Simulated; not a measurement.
**AgAu: enthalpy against pressure**

AgAu, R-3m, a = 2.880 Å, c = 14.034 Å. The structure is a Materials Project entry; whether it is the stable form wasn't checked. The program: PBEsol, PAW, 420 eV, Γ-centred 18×18×18 mesh on 2 atoms, Gaussian smearing 0.10 eV; no spin polarisation. Cell and atoms are relaxed at each pressure, and no other structure is tried, so the rows at high pressure may lie past a change of phase. y is the enthalpy over the state at zero pressure; there V0 = 16.806 Å³/atom. The pressures are the targets, met within 0.05 GPa.

```
P (GPa) y (eV/atom)
   -3.0      -0.3181
    0.0       0.0000
    3.0       0.3116
    8.0       0.8187
   15.0       1.5069
   30.0            ?
   60.0       5.5402
```

Question: Fit y = c1 P + c2 P² + c3 P³ to the other rows, say what c1 and c2 mean, and predict the missing value.

Answer: Least squares on the rows shown. y = 0.10487 P − 0.00032344 P² + 1.9097×10⁻⁶ P³. Since dH/dP = V, c1 is V0: 0.10487 eV/GPa × 160.2 = 16.800 Å³ against 16.806; c2 = −V0/(2B0) gives B0 = 162 GPa, where a Birch–Murnaghan fit to the volumes of the same runs (not shown) gives 147 GPa: a cubic over this range folds the higher terms into c2. Above P = −c2/(3 c3) = 56 GPa the cubic's slope, the volume, would rise with pressure, so the form fails there. At P = 30.0 the fit asked for gives 2.9066 eV/atom. The run gave 2.9153 eV/atom, so the fit is 0.0087 eV/atom too low, 0.15 % of the span of the series, against an rms of 0.0004 eV/atom on the fitted rows. With a term in P⁴ added, a fit to the same known rows predicts 2.9198 eV/atom, a smaller miss on the other side.

Spin–orbit coupling is left out, which can shift energies with elements as heavy as these.

Cost: 7 of the runs behind this (inputs of 2 atoms) took 67 to 98 s of wall time each (median 73 s), on one thread (processor not recorded). Of these: PBEsol cell relaxation, 98 s. The program was a development build.
